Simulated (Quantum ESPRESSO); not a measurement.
MnV:

```
Mn V
1.0
     2.90000    0.00000    0.00000
     0.00000    2.90000    0.00000
     0.00000    0.00000    2.90000
Mn V
1 1
Direct
  0.00000 0.00000 0.00000
  0.50000 0.50000 0.50000
```

A run of Quantum ESPRESSO 7.5 on this cell left the log below. Logs are shortened: lines on timing, memory, paths and dates and some standing lists are left out, and cuts for length are marked.

```text
This program is part of the open-source Quantum ESPRESSO suite
     for quantum simulation of materials; please cite
[... 6 lines left out ...]
     using ibrav=0 with symmetry is DISCOURAGED, use correct ibrav instead

     G-vector sticks info
     --------------------
     sticks:   dense  smooth     PW     G-vecs:    dense   smooth      PW
     Sum        1877     621    185                60557    11633    1935

     Using Slab Decomposition

     bravais-lattice index     =            0
     lattice parameter (alat)  =       5.4802  a.u.
     unit-cell volume          =     164.5851 (a.u.)^3
     number of atoms/cell      =            2
     number of atomic types    =            2
     number of electrons       =        28.00
     number of Kohn-Sham states=           24
     kinetic-energy cutoff     =      65.0000  Ry
     charge density cutoff     =     780.0000  Ry
     scf convergence threshold =      4.0E-10
     mixing beta               =       0.3000
     number of iterations used =            8  plain     mixing
     Exchange-correlation=  SLA  PW   PBX  PBC
                           (   1   4   3   4   0   0   0)

     celldm(1)=   5.480206  celldm(2)=   0.000000  celldm(3)=   0.000000
     celldm(4)=   0.000000  celldm(5)=   0.000000  celldm(6)=   0.000000

     crystal axes: (cart. coord. in units of alat)
               a(1) = (   1.000000   0.000000   0.000000 )
               a(2) = (   0.000000   1.000000   0.000000 )
               a(3) = (   0.000000   0.000000   1.000000 )

     reciprocal axes: (cart. coord. in units 2 pi/alat)
               b(1) = (  1.000000  0.000000  0.000000 )
               b(2) = (  0.000000  1.000000  0.000000 )
               b(3) = (  0.000000  0.000000  1.000000 )

     PseudoPot. # 1 for Mn read from file:
     mn_pbe_v1.5.uspp.F.UPF
     Pseudo is Ultrasoft + core correction, Zval = 15.0
     Generated by new atomic code, or converted to UPF format
     Using radial grid of  859 points,  6 beta functions with:
                l(1) =   0
                l(2) =   0
                l(3) =   1
                l(4) =   1
                l(5) =   2
                l(6) =   2
     Q(r) pseudized with  8 coefficients,  rinner =    0.950   0.950   0.950
                                                       0.950   0.950

     PseudoPot. # 2 for V  read from file:
     v_pbe_v1.4.uspp.F.UPF
[... 79 lines left out ...]

     negative rho (up, down):  3.032E-04 2.259E-04
     Starting wfcs are   23 randomized atomic wfcs +    1 random wfcs

     Self-consistent Calculation

     iteration #  1     ecut=    65.00 Ry     beta= 0.30
     Davidson diagonalization with overlap
     ethr =  1.00E-02,  avg # of iterations =  4.0

     negative rho (up, down):  3.680E-04 3.858E-04
[... 283 lines left out ...]
     iteration # 25     ecut=    65.00 Ry     beta= 0.30
     Davidson diagonalization with overlap
     ethr =  2.36E-12,  avg # of iterations =  1.0

     negative rho (up, down):  5.061E-04 5.060E-04

     Magnetic moment per site  (integrated on atomic sphere of radius R)
     atom   1 (R=0.357)  charge= 13.4712  magn=  0.0001
     atom   2 (R=0.357)  charge= 11.0796  magn= -0.0000

     End of self-consistent calculation

 ------ SPIN UP ------------

          k = 0.0000 0.0000 0.0000 (  1419 PWs)   bands (ev):

   -60.8377 -46.0490 -29.5632 -29.5632 -29.5632 -19.7647 -19.7647 -19.7647
    10.6435  14.3323  14.3323  17.4638  17.4638  17.4638  19.4864  19.4864
    20.8828  20.8828  20.8828  28.4161  28.4161  28.4161  34.9170  34.9170
[... 201 lines left out ...]
   -60.8159 -45.9831 -29.6276 -29.6268 -29.6268 -19.9501 -19.9501 -19.9484
    15.8163  16.0262  16.0262  16.3065  16.3065  16.3360  19.1516  19.1516
    20.5999  20.5999  26.0772  27.3361  27.3361  28.6490  29.3185  29.3185

 ------ SPIN DOWN ----------

          k = 0.0000 0.0000 0.0000 (  1419 PWs)   bands (ev):

   -60.8376 -46.0490 -29.5631 -29.5631 -29.5631 -19.7647 -19.7647 -19.7647
    10.6435  14.3323  14.3323  17.4638  17.4638  17.4638  19.4864  19.4864
    20.8828  20.8828  20.8828  28.4161  28.4161  28.4161  34.9170  34.9170
[... 201 lines left out ...]
   -60.8158 -45.9832 -29.6275 -29.6267 -29.6267 -19.9501 -19.9501 -19.9484
    15.8163  16.0262  16.0262  16.3065  16.3065  16.3360  19.1517  19.1517
    20.5999  20.5999  26.0772  27.3361  27.3361  28.6490  29.3185  29.3185

     the Fermi energy is    18.3004 ev

!    total energy              =    -356.32480530 Ry
     estimated scf accuracy    <          2.8E-11 Ry
     smearing contrib. (-TS)   =      -0.00054627 Ry
     internal energy E=F+TS    =    -356.32425903 Ry

     The total energy is F=E-TS. E is the sum of the following terms:
     one-electron contribution =    -128.59463335 Ry
     hartree contribution      =      79.43744915 Ry
     xc contribution           =     -46.10931578 Ry
     ewald contribution        =    -261.05775905 Ry

     total magnetization       =     0.00 Bohr mag/cell
     absolute magnetization    =     0.00 Bohr mag/cell

     convergence has been achieved in  25 iterations

     negative rho (up, down):  5.061E-04 5.060E-04

     Forces acting on atoms (cartesian axes, Ry/au):

     atom    1 type  1   force =     0.00000000    0.00000000    0.00000000
     atom    2 type  2   force =     0.00000000    0.00000000    0.00000000

     Total force =     0.000000     Total SCF correction =     0.000000

     Computing stress (Cartesian axis) and pressure

     negative rho (up, down):  5.061E-04 5.060E-04
          total   stress  (Ry/bohr**3)                   (kbar)     P=      -69.82
  -0.00047461   0.00000000   0.00000000          -69.82        0.00        0.00
   0.00000000  -0.00047461   0.00000000            0.00      -69.82        0.00
   0.00000000   0.00000000  -0.00047461            0.00        0.00      -69.82

=------------------------------------------------------------------------------=
   JOB DONE.
=------------------------------------------------------------------------------=
```

Q: Write the input and the command behind it.

A: Single point with PBE, collinear spin, ferromagnetic start. The files as run (others can give the same):

pw.in
```
&CONTROL
  calculation = 'scf'
  prefix = 'pwscf'
  outdir = './tmp'
  pseudo_dir = './pseudo'
  tprnfor = .true.
  tstress = .true.
  disk_io = 'nowf'
/
&SYSTEM
  ibrav = 0
  nat = 2
  ntyp = 2
  ecutwfc = 65
  ecutrho = 780
  nbnd = 24
  occupations = 'smearing'
  smearing = 'fd'
  degauss = 0.00367493
  nspin = 2
  starting_magnetization(1) = 0.2667
  starting_magnetization(2) = 0.1538
/
&ELECTRONS
  conv_thr = 4d-10
  electron_maxstep = 120
  mixing_beta = 0.3
/
ATOMIC_SPECIES
Mn    54.9380 mn_pbe_v1.5.uspp.F.UPF
V     50.9415 v_pbe_v1.4.uspp.F.UPF
CELL_PARAMETERS angstrom
   2.9000000000    0.0000000000    0.0000000000
   0.0000000000    2.9000000000    0.0000000000
   0.0000000000    0.0000000000    2.9000000000
ATOMIC_POSITIONS crystal
Mn     0.0000000000    0.0000000000    0.0000000000
V      0.5000000000    0.5000000000    0.5000000000
K_POINTS automatic
9 9 9 0 0 0
```

Potentials or basis: SSSP 1.3 efficiency PBE.
The run is started by
```sh
$ OMP_NUM_THREADS=1 pw.x -in pw.in > pw.out
```

Caveat: the starting moments collapsed, and a magnetic state may lie lower.

The PBE single point behind this (2 atoms in its input) took 1.8 min of wall time on one thread of Arm Neoverse V1. The host was shared with other jobs, which can slow a run.
